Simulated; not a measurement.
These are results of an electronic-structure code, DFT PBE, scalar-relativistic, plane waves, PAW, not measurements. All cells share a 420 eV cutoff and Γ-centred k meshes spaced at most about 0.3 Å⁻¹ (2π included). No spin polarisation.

Temperature and zero-point effects are left out.

Question: Which of these relaxed structures of CsGeCl3 is the lowest in energy?
A.

```xyz
5
Lattice="3.8794 2.2398 3.2565 -3.8794 2.2398 3.2565 0.0000 -4.4795 3.2565" Properties=species:S:1:pos:R:3 pbc="T T T"
Cs    0.0000    0.0000    0.0030
Ge    0.0000    0.0000    5.0499
Cl    0.0000   -2.0469    6.3136
Cl   -1.7727    1.0234    6.3136
Cl    1.7727    1.0234    6.3136
```

B.

```xyz
5
Lattice="5.3404 0.0000 0.0000 0.0000 5.3404 0.0000 0.0000 0.0000 5.3404" Properties=species:S:1:pos:R:3 pbc="T T T"
Cs    0.0000    0.0000    0.0000
Ge    2.6702    2.6702    2.6702
Cl    0.0000    2.6702    2.6702
Cl    2.6702    0.0000    2.6702
Cl    2.6702    2.6702    0.0000
```

Answer: A. The other, B, lies 27 meV/atom higher. Forms: A R3m; B cubic perovskite type, Pm-3m. Counting Cl atoms around Cs and Ge (those within 1.25 times the shortest such distance or 1.15 times the sum of covalent radii, 1.27 where that leaves under three; the shortest distance is added where it exceeds 1.18 times the sum of covalent radii): A has Cs 12, Ge 3; B has Cs 12, Ge 6 from 2.7 Å. Origin: A, reached from a Materials Project cell, among other starts; B, invented.

Cells relaxed within their symmetry can be saddle points. Some structure types and database cells were kept out of the candidates from the start, so a known form may be missing.
